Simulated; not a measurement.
**Convex hull of La–Si**

Level of theory: DFT PBE, scalar-relativistic, plane waves, PAW. Settings: cutoff 420 eV, Γ-centred meshes spaced at most about 0.3 Å⁻¹, and about 0.25 Å⁻¹ or finer for metals (2π included), Gaussian smearing. No spin polarisation.

Energies over the elements count from the elements' standard structures at the same level, with no fitted energy shifts.

These are static total energies at zero pressure. The k mesh leaves some 4 meV/atom of noise in the energy of each metallic cell.

Database cells and invented structures were relaxed alike (other known phases may be missing); the table has the lowest at each composition. The Crystallography Open Database lists cells of LaSi in space groups or compositions that no row was matched to. With those missing, distances from the hull are lower bounds, and a phase on this hull needn't be on the true one. Materials Project cells can be hypothetical. The lowest database cell of Si (-0.001) lies slightly below the reference, and the hull starts from that value.

| phase | lowest structure | reached from | V (Å³/atom) | ΔE_f (eV/atom) | above hull (eV/atom, at least) | gap on mesh (eV) |
| --- | --- | --- | --- | --- | --- | --- |
| La5Si3 | I4/mcm (No. 140) | a Materials Project cell | 27.9 | -0.602 | 0.000 | 0.00 |
| La5Si4 | P4_12_12 (No. 92) | a cell as deposited in COD | 28.0 | -0.684 | 0.000 | 0.00 |
| LaSi | Cmcm (No. 63) | a Materials Project cell | 25.6 | -0.750 | 0.000 | 0.00 |
| LaSi2 | I4_1/amd (No. 141) | a Materials Project cell | 21.8 | -0.665 | 0.000 | 0.00 |

On the hull of the phases computed: La5Si3, LaSi, LaSi2. The deepest is LaSi at -0.750 eV/atom. Within 10 meV/atom of the hull, too near to call: La5Si4.

Some types were kept out of the candidates beforehand, so the set may lack a known form.
